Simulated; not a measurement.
Runs of the program on YbP. The structure is cubic, space group Fm-3m (No. 225). The conventional cell has a = 5.551 Å, b = 5.551 Å, c = 5.551 Å, α = 90.00°, β = 90.00°, γ = 90.00°. Yb (site symmetry m-3m) is surrounded by 6 P at 2.78 Å. P (site symmetry m-3m) is surrounded by 6 Yb at 2.78 Å.

```tsv
task	level	cell	k mesh	points for each segment of the path	q mesh	mesh quality	gap on the mesh (eV)	pressure (GPa)	moment (μB)	relaxed volume (Å³/atom)
band structure	HSEsol	as given	4 × 4 × 4	4	-	coarse	none	(b)	(a)	-
relaxation of cell and atoms	BLYP+D4	relaxed	8 × 8 × 8	-	-	not flagged	none	0.0	0.00	21.87
relaxation of cell and atoms	HSE03	relaxed	4 × 4 × 4	-	-	coarse	none	0.0	0.15	23.11
phonons	LDA	as given	6 × 6 × 6	8	2 × 2 × 2	not flagged	none	-	0.00	-
```

Alike in all rows: potentials or basis built-in PAW; spin collinear, ferromagnetic start; cutoff (eV) 420; smearing fermi-dirac 0.05 eV.

Question: Fill in the values left out.

Answer: (a) 0.16; (b) 2.8.

Caveats: some runs use coarse meshes; spin-orbit coupling is left out, which moves the levels of the heavy elements; the PAW data sets come from PBE, with cores solved anew for the run's functional, which leaves a small shift of forces and pressure; the magnetic or orbital state may not be the lowest (some runs); the plane-wave basis is chosen anew once the cell has moved, so the energies of steps on either side of that aren't comparable (some runs); without U or exact exchange the f levels are misplaced, which can close gaps and shift moments and volumes (some runs); the thresholds are loose for stress (some runs); pairwise dispersion overbinds metals, which lowers pressure and volume (some runs).

A k mesh can miss the band edges, and the runs leave out spin-orbit coupling on Yb.

A gap of «none» marks a metal or a gap under the smearing width.

Runs at the PBE level aren't shown here.

Wall-clock times: BLYP+D4 cell relaxation (2 atoms), 7.5 s; LDA phonon run, 26 s; HSE03 cell relaxation (2 atoms), 1.8 min; HSEsol band structure (2 atoms), 2.1 min. They ran on 2 threads of Intel Xeon Platinum 8488C (Sapphire Rapids) or Intel Xeon Platinum 8559C (Emerald Rapids). Launch command: `dft run input.yaml --threads 2 --pin off --max-ram 5632MiB --backend cpu --events-out ev --progress --plain --runs-dir out`. The times give a sense of scale, and aren't a controlled comparison. The hosts were shared, so the times are rough. The program was a development build.
